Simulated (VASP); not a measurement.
Input of a VASP 6.6.1 run:

File POSCAR:

```
SiC
1.0
    0.0000000000      2.1790000000      2.1790000000
    2.1790000000      0.0000000000      2.1790000000
    2.1790000000      2.1790000000      0.0000000000
Si C
1 1
Direct
    0.0000000000      0.0000000000      0.0000000000
    0.7500000000      0.7500000000      0.7500000000
```

INCAR.step1

```
ALGO = Normal ; EDIFF = 1E-8
EDIFFG = -0.002 ; ENCUT = 600
GGA = PE ; IBRION = 2
ISIF = 3 ; ISMEAR = -1
LASPH = True ; LCHARG = False
LREAL = False ; LWAVE = False
NELM = 100 ; NSW = 40
PREC = Accurate ; SIGMA = 0.05
```

Contents of INCAR.step2:

```
ALGO = Normal ; EDIFF = 1E-8
ENCUT = 600 ; GGA = PE
IBRION = 6 ; ISIF = 3
ISMEAR = -1 ; LASPH = True
LCHARG = False ; LREAL = False
LWAVE = False ; NELM = 100
NFREE = 2 ; NSW = 1
POTIM = 0.015 ; PREC = Accurate
SIGMA = 0.05
```

Contents of KPOINTS:

```
k-points
0
Gamma
  7 7 7
```

Potentials or basis: VASP PAW PBE potentials, release 64 (Si, C).

Run with:

```console
$ cat potpaw_PBE.64/Si/POTCAR potpaw_PBE.64/C/POTCAR > POTCAR
$ cp INCAR.step1 INCAR
$ mpirun -np 1 vasp_std > vasp.out
$ cp CONTCAR POSCAR
$ cp INCAR.step2 INCAR
$ mpirun -np 1 vasp_std > vasp.out
```

Question: Predict the elastic constants C11, C12, C44.

Answer: 383, 127, 241 GPa.

Question: What does it give for the Voigt bulk modulus?

Answer: 212 GPa.

Question: What does it give for the space group after relaxing (to 0.05 Å)?

Answer: F-43m (No. 216).

Question: Predict the relaxed volume.

Answer: 10.49 Å³/atom.

Question: Predict the relaxed cell.

Answer: a = 3.096 Å, b = 3.096 Å, c = 3.096 Å, α = 60.00°, β = 60.00°, γ = 60.00°.

Elastic tensor in Voigt notation (GPa, in the Cartesian axes of the cell as first typed):
```
383 127 127   0   0   0
127 383 127   0   0   0
127 127 383   0   0   0
  0   0   0 241   0   0
  0   0   0   0 241   0
  0   0   0   0   0 241
```

The PBE elastic-constant run behind this (2 atoms in its input) needed 2.7 min of wall time on one MPI rank of Intel Xeon Platinum 8375C (Ice Lake). The host was shared with other jobs, which can slow a run.
